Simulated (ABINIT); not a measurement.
The system is InTe.

```
Te In
1.0
     0.00000    3.08000    3.08000
     3.08000    0.00000    3.08000
     3.08000    3.08000    0.00000
Te In
1 1
Direct
  0.50000 0.50000 0.50000
  0.00000 0.00000 0.00000
```

Program: ABINIT 10.8.3 (patched build). Alike in all runs: task single point; potentials or basis JTH PAW PBE v2.0; no spin polarisation; cell as given; k mesh 8 × 8 × 8; cutoff (eV) 707; smearing fermi-dirac 0.05 eV.

Question: Order these runs on this cell by their pressure, lowest first.
A. level BLYP
B. level PW91
C. level PBEsol
D. level RPBE

Answer: C (-0.2 GPa), B (2.7 GPa), D (4.3 GPa), A (6.8 GPa).

Caveats: the PAW data sets were made with another functional, which shifts forces and pressure a little.

Runs at the PBE level aren't shown here.

Timing: 4 timed runs behind this (inputs of 2 atoms) needed 25 to 27 s of wall time each, on one thread of Intel Xeon 6975P-C (Granite Rapids). The hosts were shared, so the times are rough.
